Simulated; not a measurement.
# Ag (Im-3m): equation of state

Aim: energy against volume of Ag in PBEsol, for its equilibrium volume and stiffness.

Program: an electronic-structure code. These are calculated values, not measurements. Logs are shortened: lines on timing, memory, paths and dates and some standing lists are left out, and cuts for length are marked.

### Step 1. The crystal as given

Symmetry: Im-3m, No. 229, cubic system. The conventional cell has a = 3.311 Å, b = 3.311 Å, c = 3.311 Å, α = 90.00°, β = 90.00°, γ = 90.00°. Ag (site symmetry m-3m) has 8 Ag at 2.87 Å as nearest neighbours.

This isn't the form of Ag at room conditions, which is fcc.

### Step 2. Equation of state, PBEsol

Potentials or basis: all-electron LAPW, scalar-relativistic.

This step only gathers the single runs of the series.

Results:

```
Equilibrium volume : 16.79 Å³/atom (rough: see the caveat)
Bulk modulus       : 116 GPa (rough)
```

Energy against volume, from the lowest point:
```tsv
volume (Å³/atom)	energy (meV/atom)
17.065	0.00
17.428	6.56
17.791	17.55
18.154	32.35
18.517	50.45
18.880	71.39
19.243	94.75
```

Caveat: the minimum lies near or beyond the end of the volumes run.

Run time: the PBEsol equation of state behind this took 58 s on one thread of Arm Neoverse N1. The host was shared, so the time is rough. The program was a development build.
